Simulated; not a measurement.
**TiOs: levels along high-symmetry lines**

```
Ti Os
1.0
     3.08000    0.00000    0.00000
     0.00000    3.08000    0.00000
     0.00000    0.00000    3.08000
Ti Os
1 1
Direct
  0.50000 0.50000 0.50000
  0.00000 0.00000 0.00000
```

Atom numbers follow the list: Ti1, Os2.

The cell is COD entry 1537945, as deposited and not checked against the literature; nothing was relaxed.

Spin–orbit coupling is left out, though it moves levels of the heavy atoms by tenths of an eV or more.

These are results of an electronic-structure code, DFT, PBE, all-electron LAPW, scalar-relativistic, not measurements.

Sampling and basis: a Γ-centred 13×13×13 k mesh, Fermi–Dirac smearing of 0.03 eV, basis error target 0.5 meV/atom, no spin polarisation.

Points in fractions of the reciprocal vectors of this cell: Γ (0, 0, 0), X (0, 0.5, 0), M (0.5, 0.5, 0), R (0.5, 0.5, 0.5). The path joins them by straight lines in the order Γ–X–M–Γ–R–X–R–M; legs that retrace an earlier one aren't tabulated. Energies are in eV from the Fermi level.

Is there a gap?

none: bands cross the Fermi level, a metal.

List the levels between -5 and 1.5 eV at the symmetry points.


Γ: -1.35 (×3)
X: -3.67, -3.41, -1.67 (×2), -0.90, -0.13, 0.63 (×2)
M: -3.19 (×2), 0.88 (×2), 1.11, 1.21
R: -3.70 (×3), -1.58 (×3), 1.33 (×2)

The run behind this (2 atoms in its input) took 47 s of wall time on one thread of Intel Xeon Platinum 8488C (Sapphire Rapids), with a peak memory of 0.53 GiB. The command was `dft run input.yaml --threads 1 --pin off --max-ram 2048MiB --backend cpu --events-out ev --progress --plain --runs-dir out`. The host was shared, so the time is rough. The program was a development build.
